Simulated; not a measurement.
CoNiO2: relaxation of cell and atoms with PBEsol

Crystal: CoNiO2.

```
Ni Co O
1.0
     3.01433    0.00000    0.00000
     0.00000    3.01433    0.00000
     0.00000    0.00000    4.22229
Ni Co O
1 1 2
Direct
  0.00000 0.00000 0.00000
  0.50000 0.50000 0.50000
  0.00000 0.00000 0.50000
  0.50000 0.50000 0.00000
```

The cell comes from a database or a generator and needn't be the stable form of this composition.

| Property | Result |
| --- | --- |
| Program | unnamed code |
| Task | relaxation of cell and atoms |
| Functional | PBEsol |
| Potentials or basis | all-electron LAPW, scalar-relativistic |
| Basis error allowed | 0.002 eV/atom |
| k mesh | 9 × 9 × 6 |
| Occupations | fermi-dirac, width 0.05 eV |
| Spin | collinear spin, ferromagnetic start |
| Starting moments | [1.0, 2.0, 0.0, 0.0] μB |
| Target pressure | 30 GPa |

The relaxed volume is 7.77 Å³/atom, the relaxed cell is a = 2.797 Å, b = 2.797 Å, c = 3.974 Å, α = 90.00°, β = 90.00°, γ = 90.00° and the space group after relaxing (to 0.05 Å) is P4/mmm (No. 123). The energy change on relaxing (the enthalpy is what falls) is +49.0 meV/atom and the ionic steps are 8. The pressure after relaxing is 30.0 GPa, the net moment is 1.92 μB per cell and the absolute moment is 1.93 μB per cell. The site moments are Ni +0.16; Co +1.58; O +0.10, +0.04 μB.

Step by step:
| step | energy change (eV) | largest force (eV/Å) | volume (Å³) |
| --- | --- | --- | --- |
| 1 | 0.0000 | 0.0000 | 38.36 |
| 2 | -0.1074 | 0.0000 | 33.87 |
| 3 | 0.5968 | 0.0000 | 29.40 |
| 4 | 0.2256 | 0.0000 | 30.94 |
| 5 | 0.1934 | 0.0000 | 31.11 |
| 6 | 0.1949 | 0.0000 | 31.10 |
| 7 | 0.1960 | 0.0000 | 31.09 |
| 8 | 0.1960 | 0.0000 | 31.09 |

Final structure:
```
CELL_PARAMETERS angstrom
2.79709 0.00000 0.00000
0.00000 2.79709 0.00000
0.00000 0.00000 3.97408
ATOMIC_POSITIONS crystal
Ni 0.00000 0.00000 0.00000
Co 0.50000 0.50000 0.50000
O 0.00000 0.00000 0.50000
O 0.50000 0.50000 0.00000
```

Wall time 5.6 min on 4 threads of Intel(R) Xeon(R) Processor @ 2.50GHz (Skylake/Cascade Lake), with other jobs on the host, peak memory 0.87 GiB.

Caveat: the volume moved by over 15 %.
